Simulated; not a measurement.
**MnPd: levels along high-symmetry lines**

```xyz
2
Lattice="2.8770 0.0000 0.0000 0.0000 2.8770 0.0000 0.0000 0.0000 3.5850" Properties=species:S:1:pos:R:3 pbc="T T T"
Mn    0.0000    0.0000    0.0000
Pd    1.4385    1.4385    1.7925
```

Atom numbers follow the list: Mn1, Pd2.

The cell comes from COD entry 1522067, which wasn't checked; take it as a given geometry.

Method: DFT, PBE, all-electron LAPW, Dirac equation with spin-orbit coupling.

Numerical set-up: a Γ-centred 11×11×9 k mesh, Fermi–Dirac smearing of 0.03 eV, basis error target 1 meV/atom, spin-polarised from start moments Mn1 4 μB, magnetisation along z, ending with a spin moment of 4.35 μB in the cell.

Points in fractions of the reciprocal vectors of this cell: Γ (0, 0, 0), X (0, 0.5, 0), M (0.5, 0.5, 0), Z (0, 0, 0.5), R (0, 0.5, 0.5), A (0.5, 0.5, 0.5). The path joins them by straight lines in the order Γ–X–M–Γ–Z–R–A–Z–X; legs that retrace an earlier one aren't tabulated. Energies are in eV from the Fermi level.

(1) List the levels at X between -20 and 5 eV.

(2) List the levels at Z between -20 and 5 eV.

(3) List the levels at M between -20 and 5 eV.

(4) What is the band gap?

Answers

(1) -4.83, -4.57, -4.22, -3.96, -3.89, -3.66, -3.60, -3.12, -2.93, -2.86, -2.69, -2.52, -2.24, -2.08, -1.88, -1.81, 0.03, 0.16, 0.25, 0.74, 1.16, 1.26, 1.84, 3.59.

(2) -5.51, -5.34, -5.29, -4.48, -4.25, -4.21, -3.56, -2.68, -2.47, -2.45, -2.23, -2.08, -2.02, -1.82, -1.78, -1.61, -1.59, -1.57, -1.42, -0.14, 1.42, 1.48, 1.80, 2.20.

(3) -5.73, -5.22, -5.20, -4.99, -4.88, -4.14, -4.10, -3.97, -1.19, -1.16, -0.99, -0.87, -0.57, -0.46, -0.32, 0.91, 1.05, 1.20, 1.54, 1.73, 2.40, 2.42, 2.42, 2.98.

(4) none: bands cross the Fermi level, a metal.

The run behind this (2 atoms in its input) took 6.3 min (wall time) on one thread (processor not recorded). The program was a development build.
